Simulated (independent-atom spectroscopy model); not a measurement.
# X-ray fluorescence of CdSO₄

Material: CdSO₄, density 4.762 g/cm³ (from a cell in the Crystallography Open Database). Calculated with the Sherman equation for a thick sample under monochromatic light: primary fluorescence only, ideal detector. Only a fixed set of main lines is modelled (Kα, Kβ; from Sc Lℓ, Lη, Lα, Lβ1-4,6,15, Lγ1-3; from Gd Mα and Mβ, which are rough), and Siegbahn partners within 80 eV are merged at their weighted mean. Lines under 1 keV or 0.3 % are left out.

Conditions: 17.479 keV photons, incidence 30°, take-off 60° from the surface.

```
energy (keV)  assignment  relative intensity  depth (μm)
       2.307     S Kα1,2                19.4         2.4
       2.464     S Kβ1,3                 1.4         2.8
       2.767       Cd Lℓ                 2.8         2.5
       2.957       Cd Lη                 1.0         3.0
       3.133    Cd Lα1,2               100.0         3.4
       3.317      Cd Lβ1                45.6         3.9
       3.389    Cd Lβ3,4                25.6         4.1
       3.430      Cd Lβ6                0.90         4.2
       3.528   Cd Lβ2,15                13.4         4.5
       3.718      Cd Lγ1                 3.0         2.5
       3.951    Cd Lγ2,3                 2.6         2.2
```

The depth is the 1/e sampling depth of each line in this geometry.

Task: How do the shares of the listed intensity compare with the atomic fractions?

Result: Cd: 90.3 % of the intensity, 16.7 % of the atoms; S: 9.7 % of the intensity, 16.7 % of the atoms. Excitation, fluorescence yield and absorption in the matrix differ from line to line. No peak is listed for O (not excited, outside the range or under the cut).
